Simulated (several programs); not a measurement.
What each method gives for GaP (P6_3mc)

GaP (P6_3mc) from a database structure, relaxed with r2SCAN in the unnamed code, was computed with several methods. Space group P6_3mc (No. 186), hexagonal; conventional cell a = 3.842 Å, c = 6.337 Å, 20.25 Å³ an atom. Around Ga lie 4 P at 2.36–2.37 Å; around P lie 4 Ga at 2.36–2.37 Å. No spin polarisation and no zero-point or thermal motion.

```cif
data_structure
_symmetry_space_group_name_H-M 'P 1'
_symmetry_Int_Tables_number 1
_cell_length_a 3.8421
_cell_length_b 3.8421
_cell_length_c 6.3370
_cell_angle_alpha 90.000
_cell_angle_beta 90.000
_cell_angle_gamma 120.000
_cell_volume 81.01
loop_
_atom_site_label
_atom_site_type_symbol
_atom_site_fract_x
_atom_site_fract_y
_atom_site_fract_z
_atom_site_occupancy
Ga1 Ga 0.66667 0.33333 0.50009 1
Ga2 Ga 0.33333 0.66667 0.00009 1
P1 P 0.66667 0.33333 0.87391 1
P2 P 0.33333 0.66667 0.37391 1
```

Gaps and times are for a single point on this cell; volume and bulk modulus come from each method's own relaxation or energy curve at fixed shape, which is too stiff where a cell has free coordinates or axes. Times are rough, from shared hosts (Arm Neoverse V2; Intel Xeon Platinum 8259CL CPU @ 2.50GHz), and each method has its own mesh and cell size. A double dagger marks a value from a curve with shape and coordinates held. PM6 (MOPAC), PM7 (MOPAC), GFN1-xTB (tblite), GFN2-xTB (tblite) treat a cluster of cells at its zone centre, which samples few k points: where these miss a band edge, the gap comes out too large for that reason alone. Gaps from k meshes are read at a limited set of points (mesh, symmetry points, PBE's band edges), so each method's own least gap may be somewhat smaller. xTB and the PM methods were fitted mostly to molecules, and can miss a solid's gap by electronvolts. Minimal bases can be far off for gaps. Times of the plane-wave ladder aren't listed, since it ran on unlike processors and cards. GLLB-SC's gap includes the derivative discontinuity. G0W0 is at finite bands, cutoff and mesh. d marks a direct gap, i an indirect one (no mark: not told apart), a dash a value that wasn't computed or didn't pass its checks.

| method | kind | gap (eV) | own volume (Å³/atom) | bulk modulus (GPa) | atoms computed | processor time |
| --- | --- | --- | --- | --- | --- | --- |
| PBEsol | semilocal | – | 20.10 | – | 4 | – |
| light PBE (260 eV and a coarse mesh) | light plane-wave | 1.38 d | – | – | 4 | 3.2 s |
| LDA | semilocal | 1.20 d | 19.58 | – | 4 | – |
| PBE | semilocal | 1.37 d | 20.85 | 77‡ | 4 | – |
| PM6 (MOPAC) | semi-empirical | 6.32 | – | – | cluster | – |
| GFN1-xTB (tblite) | tight binding | 0.85 | – | – | cluster | – |
| PM7 (MOPAC) | semi-empirical | 5.97 | – | – | cluster | – |
| PBE/SZV (CP2K) | small basis | 2.16 d | 21.88‡ | 78‡ | 4 | – |
| GFN2-xTB (tblite) | tight binding | 3.07 | – | – | cluster | – |
| r2SCAN | semilocal | 1.74 d | 20.25 | 88‡ | 4 | – |
| GLLB-SC (GPAW) | model potential | 2.25 | – | – | 4 | – |
| PBE/single zeta (GPAW) | small basis | 1.84 d | – | – | 4 | – |
| PBE/DZVP (CP2K) | small basis | 1.36 d | 21.01‡ | 76‡ | 4 | – |
| PBE+SOC | semilocal | 1.34 d | – | – | 4 | – |
| PBE0 | hybrid | 2.83 d | – | – | 4 | – |
| HSE06 | hybrid | 2.18 d | – | – | 4 | – |
| DDH-PBE0 | hybrid | 1.93 d | – | – | 4 | – |
| G0W0@LDA (140 eV screening cutoff) | many-body | 2.03 | – | – | 4 | – |
| G0W0@HSE06 (140 eV screening cutoff) | many-body | 2.43 | – | – | 4 | – |
| G0W0@r2SCAN (210 eV screening cutoff) | many-body | 2.26 | – | – | 4 | – |
| G0W0@PBE (220 eV screening cutoff) | many-body | 2.05 | – | – | 4 | – |

Against HSE06 (2.18 eV) and with closed or daggered gaps left aside, the nearest gap at the points sampled is that of PBE/SZV (CP2K) (-0.02 eV) and the farthest that of PM6 (MOPAC) (+4.14 eV). HSE06 is only a yardstick of convenience, and nearness to it can be luck.

Volumes against r2SCAN's: PBEsol -0.8 %, LDA -3.3 %, PBE +3.0 %.

Only the rows marked +SOC include spin-orbit coupling.
